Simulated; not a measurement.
**BiTeBr: equation of state with LDA**

The system is BiTeBr.

```
CELL_PARAMETERS angstrom
4.30963 0.00000 0.00000
-2.15481 3.73224 0.00000
0.00000 0.00000 6.80777
ATOMIC_POSITIONS crystal
Bi 0.00000 0.00000 0.00615
Te 0.33333 0.66667 0.26093
Br 0.66667 0.33333 0.73292
```

The cell is a database's computed one.

```yaml
Program: an electronic-structure code
Task: equation of state
Functional: LDA
Potentials_or_basis: built-in PAW
Cutoff: 420 eV
Density_cutoff: 1680 eV
k_mesh: 7 × 7 × 4
Occupations: fermi-dirac, width 0.05 eV
Spin: no spin polarisation
```

```yaml
Equilibrium_volume: 34.54 Å³/atom
Bulk_modulus_at_fixed_shape_and_positions: 46 GPa
Pressure_derivative_of_the_bulk_modulus: 4.6
```

Energy against volume, from the lowest point:
```csv
volume (Å³/atom),energy (meV/atom)
34.310,0.00
35.040,0.78
35.770,5.69
36.500,14.27
37.230,26.12
37.960,40.87
38.690,58.19
```

All runs of the series together: 34 s on 2 threads of Arm Neoverse V1, with other jobs on the host.

Caveat: the cell was scaled at fixed shape and fractional positions, which overstates the stiffness of a crystal with free parameters, most of all of layers and chains.
